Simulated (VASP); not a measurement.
# ZrRh (Cmcm) in VASP: single point with PBE

Aim: the single point of ZrRh with PBE.

Everything below comes from runs of VASP 6.6.1. Logs are shortened: lines on timing, memory, paths and dates and some standing lists are left out, and cuts for length are marked.

### 1 Starting point

The structure is orthorhombic, space group Cmcm (No. 63). Conventional cell: a = 3.428 Å, b = 19.643 Å, c = 4.299 Å, α = 90.00°, β = 90.00°, γ = 90.00°. Zr (site symmetry m2m) is surrounded by 8 Rh at 2.70 to 2.89 Å. Zr (site symmetry m2m) is surrounded by 5 Rh at 2.69 to 2.80 Å. Rh (site symmetry m2m) has 6 Zr at 2.75 to 2.89 Å and 4 Rh at 3.07 to 3.09 Å as nearest neighbours. Around Rh (site symmetry m2m) lie 7 Zr at 2.69 to 2.80 Å and 2 Rh at 3.07 Å.

The cell comes from a database or a generator and needn't be the stable form of this composition.

### 2 Single point, PBE

Input file INCAR:

```
SYSTEM = ZrRh
PREC = Accurate ; ENCUT = 520
EDIFF = 1E-6 ; ISMEAR = 0
SIGMA = 0.1 ; LREAL = .FALSE.
LASPH = .TRUE. ; NELM = 100
ALGO = Fast ; ISIF = 2
LWAVE = .FALSE. ; LCHARG = .FALSE.
GGA = PE ; NBANDS = 64
```

Input file KPOINTS:

```
regular mesh
0
G
  6 6 4
  0 0 0
```

Input file POSCAR:

```
ZrRh
1.0
    1.7140914941     -9.8216507467      0.0000000000
    1.7140914941      9.8216507467      0.0000000000
    0.0000000000      0.0000000000      4.2994731100
Zr Rh
4 4
Direct
    0.5617134600      0.4382865400      0.2500000000
    0.6950064200      0.3049935800      0.7500000000
    0.3049935800      0.6950064200      0.2500000000
    0.4382865400      0.5617134600      0.7500000000
    0.9435636900      0.0564363100      0.2500000000
    0.0564363100      0.9435636900      0.7500000000
    0.8319715800      0.1680284200      0.7500000000
    0.1680284200      0.8319715800      0.2500000000
```

Potentials or basis: VASP PAW PBE potentials, release 64 (Zr_sv, Rh_pv).

The run is started by

```
cat potpaw_PBE.64/Zr_sv/POTCAR potpaw_PBE.64/Rh_pv/POTCAR > POTCAR
mpirun -np 1 vasp_std > vasp.out
```

OUTCAR:

```text
SYSTEM = ZrRh
   PREC = Accurate
   ENCUT = 520
   EDIFF = 1E-6
   ISMEAR = 0
   LREAL = .FALSE.
   LASPH = .TRUE.
   NELM = 100
   ISIF = 2
   GGA = PE

 ion  position               nearest neighbor table
   1  0.562  0.438  0.250-   8 2.70   8 2.70   6 2.75   6 2.75   6 2.75   6 2.75   5 2.89   5 2.89
                             4 3.24   4 3.24   2 3.39   2 3.39
   2  0.695  0.305  0.750-   7 2.69   8 2.80   8 2.80   8 2.80   8 2.80   6 3.22   6 3.22   1 3.39
                             1 3.39   3 3.50   3 3.50   3 3.50   3 3.50
   3  0.305  0.695  0.250-   8 2.69   7 2.80   7 2.80   7 2.80   7 2.80   5 3.22   5 3.22   4 3.39
                             4 3.39   2 3.50   2 3.50   2 3.50   2 3.50
   4  0.438  0.562  0.750-   7 2.70   7 2.70   5 2.75   5 2.75   5 2.75   5 2.75   6 2.89   6 2.89
                             1 3.24   1 3.24   3 3.39   3 3.39
   5  0.944  0.056  0.250-   4 2.75   4 2.75   4 2.75   4 2.75   1 2.89   1 2.89   7 3.07   7 3.07
                             6 3.09   6 3.09   3 3.22   3 3.22
   6  0.056  0.944  0.750-   1 2.75   1 2.75   1 2.75   1 2.75   4 2.89   4 2.89   8 3.07   8 3.07
                             5 3.09   5 3.09   2 3.22   2 3.22
   7  0.832  0.168  0.750-   2 2.69   4 2.70   4 2.70   3 2.80   3 2.80   3 2.80   3 2.80   5 3.07
                             5 3.07
   8  0.168  0.832  0.250-   3 2.69   1 2.70   1 2.70   2 2.80   2 2.80   2 2.80   2 2.80   6 3.07
                             6 3.07

  LATTYP: Found a base centered orthorhombic cell.
 ALAT       =     3.4281829882
 B/A-ratio  =     5.7299454437
 C/A-ratio  =     1.2541550801

  Lattice vectors:

 A1 = (   1.7140914941,  -9.8216507467,   0.0000000000)
 A2 = (   1.7140914941,   9.8216507467,   0.0000000000)
 A3 = (   0.0000000000,   0.0000000000,   4.2994731100)

Analysis of symmetry for initial positions (statically):
=====================================================================
 Subroutine PRICEL returns:
 Original cell was already a primitive cell.

 Routine SETGRP: Setting up the symmetry group for a
 base centered orthorhombic supercell.

 Subroutine GETGRP returns: Found  8 space group operations
 (whereof  4 operations were pure point group operations)
 out of a pool of  8 trial point group operations.

The static configuration has the point symmetry C_2h.
 The point group associated with its full space group is D_2h.

Analysis of symmetry for dynamics (positions and initial velocities):
=====================================================================
 Subroutine PRICEL returns:
 Original cell was already a primitive cell.

 Routine SETGRP: Setting up the symmetry group for a
[... 129 lines left out ...]
   PSTRESS=    0.0 pullay stress
   NELECT =     108.0000    total number of electrons
   NUPDOWN=      -1.0000    fix difference up-down
   EMIN   =  10.00;   EMAX   =-10.00  energy-range for DOS
   EFERMI =   0.00;   METHOD = LEGACY
   ISMEAR =     0;   SIGMA  =   0.10  broadening in eV -4-tet -1-fermi 0-gaus
   EFERMI_NEDOS =   21; number of points for ismear=-14 and -15
   IALGO  =     68    algorithm
   IMIX   =      4    mixing-type and parameters
     AMIX     =   0.40;   BMIX     =  1.00
     AMIX_MAG =   1.60;   BMIX_MAG =  1.00
  volume/ion in A,a.u.               =      18.10       122.12
  Fermi-wavevector in a.u.,A,eV,Ry     =   1.484778  2.805823 29.994935  2.204566
  Thomas-Fermi vector in A             =   2.598272
   LORBIT       =      0    0 simple, 1 ext, 2 COOP (PROOUT), +10 PAW based schemes
   GGA     = PE    functional components
   LHFCALC =     F    Hartree Fock is set to
   AEXX    =    0.0000 exact exchange contribution
   IVDW    =     0    specifies the selected vdW correction
   LEPSILON=     F    determine dielectric tensor
   LRPA    =     F    only Hartree local field effects (RPA)
 non-spin polarized calculation
 RMM-DIIS sequential band-by-band and
 Gauss-broadening in eV      SIGMA  =   0.10
  energy-cutoff  :      520.00
  volume of cell :      144.77
 maximum number of plane-waves:      3932
 NGX is ok and might be reduce to    80
   NGX = 37   NGY = 37   NGZ = 15

 number of electron     108.0000005 magnetization

 Free energy of the ion-electron system (eV)
  ---------------------------------------------------
  ext. energy  EPLUGINS =         0.00000000
  ---------------------------------------------------
  free energy    TOTEN  =       -69.66250826 eV

  energy without entropy =      -69.65215427  energy(sigma->0) =      -69.65733127

 E-fermi :  10.4372     XC(G=0): -12.2899

 val. band max:       10.4352882397   @ k =   0.5000   0.1667   0.5000
 cond. band min:      10.4561097484   @ k =   0.1667   0.0000   0.2500
 fundamental gap:      0.0208215088
 Fermi energy:        10.4371761734

 k-point     1 :       0.0000    0.0000    0.0000
  band No.  band energies     occupation
      1     -38.7686      2.00000
      2     -38.7342      2.00000
      3     -38.6526      2.00000
      4     -38.6106      2.00000
      5     -36.0985      2.00000
      6     -36.0973      2.00000
[... 1597 lines left out ...]
     63      12.3851      0.00000
     64      12.4815      0.00000

 [... further k-points ...]

------------------------ aborting loop because EDIFF is reached ----------------------------------------

  FORCE on cell =-STRESS in cart. coord.  units (eV):
  Direction    XX          YY          ZZ          XY          YZ          ZX
  --------------------------------------------------------------------------------------
  -------------------------------------------------------------------------------------
  Total        0.9968989      1.8070008      2.7820975      0.0000000     -0.0000000      0.0000000
  in kB       11.0331107     19.9988586     30.7906745      0.0000000     -0.0000000      0.0000000
  external PRESSURE =      20.6075480 kB  Pullay stress =       0.0000000 kB

 VOLUME and BASIS-vectors are now :
 -----------------------------------------------------------------------------
  energy-cutoff  :      520.00
  volume of cell :      144.77
      direct lattice vectors                 reciprocal lattice vectors
     1.714091494 -9.821650747  0.000000000     0.291699715 -0.050907939  0.000000000
     1.714091494  9.821650747  0.000000000     0.291699715  0.050907939  0.000000000
     0.000000000  0.000000000  4.299473110     0.000000000  0.000000000  0.232586639

 POSITION                                       TOTAL-FORCE (eV/Angst)
 -----------------------------------------------------------------------------------
      1.71409     -1.21226      1.07487         0.000000      0.062599      0.000000
      1.71409     -3.83057      3.22460         0.000000     -0.001430      0.000000
      1.71409      3.83057      1.07487         0.000000      0.001430      0.000000
      1.71409      1.21226      3.22460         0.000000     -0.062599      0.000000
      1.71409     -8.71306      1.07487         0.000000      0.067307     -0.000000
      1.71409      8.71306      3.22460         0.000000     -0.067307     -0.000000
      1.71409     -6.52102      3.22460         0.000000      0.093659     -0.000000
      1.71409      6.52102      1.07487         0.000000     -0.093659     -0.000000
 -----------------------------------------------------------------------------------
    total drift:                                0.000000      0.000000     -0.000000

  FREE ENERGIE OF THE ION-ELECTRON SYSTEM (eV)
  ---------------------------------------------------
  free  energy   TOTEN  =       -69.6625082618 eV

  energy  without entropy=      -69.6521542687  energy(sigma->0) =      -69.65733127
```

OSZICAR:

```text
N       E                     dE             d eps       ncg     rms          rms(c)
DAV:   1     0.135598159792E+04    0.13560E+04   -0.63376E+04  5112   0.181E+03
DAV:   2     0.139824598366E+02   -0.13420E+04   -0.13103E+04  5304   0.564E+02
DAV:   3    -0.670332756271E+02   -0.81016E+02   -0.78847E+02  7368   0.120E+02
[... 12 lines left out ...]
RMM:  16    -0.696624967548E+02   -0.15710E-04   -0.15050E-04  7859   0.297E-02    0.463E-03
RMM:  17    -0.696625019846E+02   -0.52298E-05   -0.54588E-05  7244   0.206E-02    0.155E-03
RMM:  18    -0.696625057443E+02   -0.37596E-05   -0.31301E-05  6747   0.138E-02    0.128E-03
RMM:  19    -0.696625074673E+02   -0.17231E-05   -0.13163E-05  5599   0.101E-02    0.521E-04
RMM:  20    -0.696625082618E+02   -0.79448E-06   -0.76523E-06  5157   0.816E-03
   1 F= -.69662508E+02 E0= -.69657331E+02  d E =-.103540E-01
```

It took 21 min on 1 thread of Intel Xeon Platinum 8488C (Sapphire Rapids), shared host; peak memory 0.63 GiB.

Results:

| Quantity | Value |
| --- | --- |
| Free energy | -69.6625 eV |
| Pressure | 2.1 GPa |
| Largest force | 0.094 eV/Å |
| Band gap on the k mesh | none (metal or under the smearing width) |

Forces on the atoms (eV/Å):
```
Zr   0.000  0.063  0.000
Zr   0.000 -0.001  0.000
Zr   0.000  0.001  0.000
Zr   0.000 -0.063  0.000
Rh   0.000  0.067  0.000
Rh   0.000 -0.067  0.000
Rh   0.000  0.094  0.000
Rh   0.000 -0.094  0.000
```

Levels at points of the mesh, in eV from the Fermi level:
```csv
k point,band 50,band 51,band 52,band 53,band 54,band 55,band 56,band 57,band 58,band 59
"(0.00, 0.00, 0.00)",-1.72,-1.30,-1.00,0.46,0.80,1.00,1.04,1.44,1.53,1.78
"(0.50, 0.00, 0.00)",-1.34,-1.27,-1.26,-1.04,-1.01,-0.68,-0.28,0.34,0.62,0.75
"(0.50, 0.50, 0.00)",-1.76,-1.31,-1.30,0.11,0.74,0.97,1.29,1.30,1.61,1.69
"(0.00, 0.00, 0.50)",-2.04,-1.71,-1.71,-0.59,-0.59,0.22,0.22,0.83,0.83,1.06
"(0.50, 0.00, 0.50)",-0.97,-0.74,-0.74,-0.55,-0.55,0.52,0.52,0.85,0.85,1.11
"(0.50, 0.50, 0.50)",-1.95,-1.67,-1.67,-0.68,-0.68,0.27,0.27,0.73,0.73,0.96
```

Caveat: the k mesh is coarse (spacing up to 0.37 Å⁻¹), so the values aren't converged.
